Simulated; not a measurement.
NbPd3: hydrostatic pressure series

Theory: DFT PBEsol, scalar-relativistic, plane waves, PAW. Settings: 420 eV cutoff, 16×16×16 k-mesh, Gaussian smearing of 0.10 eV, no spin polarisation.

Starting point, cell and atoms relaxed:

```xyz
4
Lattice="-1.9387 1.9387 3.9830 1.9387 -1.9387 3.9830 1.9387 1.9387 -3.9830" Properties=species:S:1:pos:R:3 pbc="T T T"
Nb    0.0000    0.0000    0.0000
Pd    0.0000    1.9387    1.9915
Pd    1.9387    0.0000    1.9915
Pd    0.0000    0.0000    3.9830
```

Cell and atoms are relaxed at each pressure within the symmetry of the start, at zero temperature, so transitions that lower the symmetry aren't seen. The k-mesh given is that at zero pressure and may differ at others. a, b and c are the lengths of the cell vectors above.

```
P (GPa) V (Å³/atom) V/V0  a (Å) b (Å) c (Å)
     -1        15.04  1.004  4.842  4.842  4.842
      0        14.97  1.000  4.835  4.835  4.835
      1        14.91  0.996  4.828  4.828  4.828
      4        14.72  0.983  4.808  4.808  4.808
     12        14.28  0.954  4.759  4.759  4.759
     25        13.70  0.915  4.694  4.694  4.694
     50        12.87  0.859  4.596  4.596  4.596
     90        11.93  0.797  4.482  4.482  4.482
```

Problem. What bulk modulus and pressure derivative fit these points?

Solution. A third-order Birch–Murnaghan fit gives B0 = 229 GPa and B0' = 4.8.

Time and hardware: 8 of the runs behind this (inputs of 4 atoms) took 59 s to 2.4 min of wall time each (median 1.8 min), on one thread of Arm Neoverse V2 or Intel Xeon Platinum 8488C (Sapphire Rapids). For example: PBEsol cell relaxation, 2.4 min. The hosts were shared, so the times are rough. The program was a development build.
